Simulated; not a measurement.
## Lattice dynamics at Γ of CaBr2 (P4_2/mnm)

Perturbation theory with PBEsol on the PBEsol cell, ground state and force constants on a 4×4×6 mesh. No spin polarisation and no zero-point or thermal motion.

It is tetragonal, P4_2/mnm (No. 136); a = 6.737 Å, c = 4.322 Å in the conventional setting, 32.70 Å³ an atom. Ca has 6 Br at 2.87–2.88 Å; Br has 3 Ca at 2.87–2.88 Å.

```xyz
6
Lattice="6.7369 0.0000 0.0000 0.0000 6.7369 0.0000 0.0000 0.0000 4.3223" Properties=species:S:1:pos:R:3 pbc="T T T"
Ca    0.0000    0.0000    0.0000
Ca    3.3684    3.3684    2.1612
Br    5.4054    1.3315    2.1612
Br    4.6999    4.6999    0.0000
Br    2.0370    2.0370    0.0000
Br    1.3315    5.4054    2.1612
```

Optical modes without the longitudinal term (negative means imaginary):
```json
{"ω (cm⁻¹)": "-15", "degeneracy": "1", "IR intensity, summed over the level ((D/Å)²/amu)": "0.00"}
{"ω (cm⁻¹)": "49", "degeneracy": "2", "IR intensity, summed over the level ((D/Å)²/amu)": "1.02"}
{"ω (cm⁻¹)": "50", "degeneracy": "1", "IR intensity, summed over the level ((D/Å)²/amu)": "0.00"}
{"ω (cm⁻¹)": "56", "degeneracy": "1", "IR intensity, summed over the level ((D/Å)²/amu)": "0.00"}
{"ω (cm⁻¹)": "97", "degeneracy": "2", "IR intensity, summed over the level ((D/Å)²/amu)": "0.00"}
{"ω (cm⁻¹)": "129", "degeneracy": "1", "IR intensity, summed over the level ((D/Å)²/amu)": "0.00"}
{"ω (cm⁻¹)": "154", "degeneracy": "1", "IR intensity, summed over the level ((D/Å)²/amu)": "0.00"}
{"ω (cm⁻¹)": "176", "degeneracy": "2", "IR intensity, summed over the level ((D/Å)²/amu)": "13.94"}
{"ω (cm⁻¹)": "184", "degeneracy": "1", "IR intensity, summed over the level ((D/Å)²/amu)": "0.00"}
{"ω (cm⁻¹)": "185", "degeneracy": "1", "IR intensity, summed over the level ((D/Å)²/amu)": "9.68"}
{"ω (cm⁻¹)": "207", "degeneracy": "2", "IR intensity, summed over the level ((D/Å)²/amu)": "1.68"}
```

One optical level at Γ is imaginary (15i cm⁻¹, printed negative), so this structure is unstable at this level. Of the real levels 4 are infrared active, the strongest at 176 cm⁻¹.

The clamped-ion dielectric constant comes out as 3.22 along x and y, 3.32 along z. Born charges, averaged over directions: Ca +2.42, Br -1.21 e.

For comparison, on the r2SCAN cell the mean ε∞ is 2.97 with r2SCAN (ground state on 4×4×6; least gap 5.00 eV in its run on 4×4×6 and the special points), 3.15 with PBE (ground state on 4×4×6; least gap 4.44 eV in its run on 4×4×6 and the special points).

The runs are scalar-relativistic, without spin-orbit coupling.

Time and hardware: 8 timed runs behind this took 5.5 to 99 s of wall time each (median 17 s), on 4 threads of Arm Neoverse V2. Among them: PBE band structure (6 atoms), 5.5 s; r2SCAN single point (6 atoms), 6.1 s; PBE relaxation (6 atoms), 9.2 s; PBEsol relaxation (6 atoms), 11 s; r2SCAN relaxation (6 atoms), 22 s; PBEsol phonon run, 75 s. Launch command: `dft run input.yaml --threads 4 --pin off --max-ram 5529MiB --backend cpu --events-out ev --progress --plain --runs-dir out`. This isn't a like-for-like benchmark. The hosts were shared, so the times are rough. The program was a development build.
